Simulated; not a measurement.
A run of the program is set up as follows.

File input.yaml:

```yaml
crystal:
  lattice:
    - [3.254, 0.0, 0.0]
    - [0.0, 3.254, 0.0]
    - [0.0, 0.0, 3.254]
  atoms:
    - { symbol: Au, position: [0.0, 0.0, 0.0] }
    - { symbol: Ti, position: [0.5, 0.5, 0.5] }
hamiltonian:
  xc: r2scan
  pseudopotentials: { kind: paw }
kpoints:
  mp_grid: { grid: [8, 8, 8] }
  band_path:
    path:
      - [[0.0, 0.0, 0.0], [0.0, 0.5, 0.0], [0.5, 0.5, 0.0], [0.0, 0.0, 0.0], [0.5, 0.5, 0.5], [0.0, 0.5, 0.0]]
      - [[0.5, 0.5, 0.0], [0.5, 0.5, 0.5]]
    npoints: 14
scf:
  occupations: { method: fermi_dirac, width: 0.05 }
  n_extra_bands: 6
output:
  forces: true
  stress: true
  eigenvalues: true
  fatbands: true
```

Potentials or basis: built-in PAW.

Run with:

```sh
$ dft run input.yaml --threads 2 --pin off --max-ram 5632MiB --backend cpu --events-out ev --progress --plain --runs-dir out
```

(1) What does it give for the pressure?

(2) Predict the band gap on the k mesh.

Answers

(1) -1.7 GPa.

(2) none (metal or under the smearing width).

Caveat: spin-orbit coupling is left out, which moves the levels of the heavy elements; the PAW data sets come from PBE, with cores solved anew for the run's functional, which leaves a small shift of forces and pressure.

The r2SCAN band structure behind this (2 atoms in its input) needed 4.4 s on 2 threads of Arm Neoverse V1, with a peak memory of 0.35 GiB. The host was shared, so the time is rough. The program was a development build.
